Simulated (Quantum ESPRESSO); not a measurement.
Crystal: BaO.

```
Ba O
1.0
     0.00000    2.75000    2.75000
     2.75000    0.00000    2.75000
     2.75000    2.75000    0.00000
Ba O
1 1
Cartesian
  0.0000 0.0000 0.0000
  2.7500 2.7500 2.7500
```

- Program: Quantum ESPRESSO 7.5
- Task: phonons
- Functional: PBE
- Potentials or basis: SG15 PBE 1.2
- Cutoff: 952 eV
- Density cutoff: 3810 eV
- k mesh: 4 × 4 × 4, shifted
- Occupations: fermi-dirac, width 0.05 eV
- Spin: no spin polarisation
- Mixing beta: 0.5
- Most SCF iterations: 120
- SCF threshold: 4e-10 Ry

The first run showed a gap, so the response started from a second, tighter run with fixed occupations.

Q: How polar is the lattice: what are the Born charges, the two dielectric constants and the LO-TO splitting?

A: Born charges ±2.74 e; dielectric constants 4.13 (electrons alone) and 40.40 (static); transverse and longitudinal modes at 130 and 406 cm⁻¹.

Caveat: the k mesh is coarse; before the sum rule the acoustic modes lie tens of cm⁻¹ from zero, a sign that the density grid also shifts the optical modes.

Timing: the PBE phonon run behind this took 2.8 min of wall time on one thread of Arm Neoverse V1. The host was shared, so the time is rough.
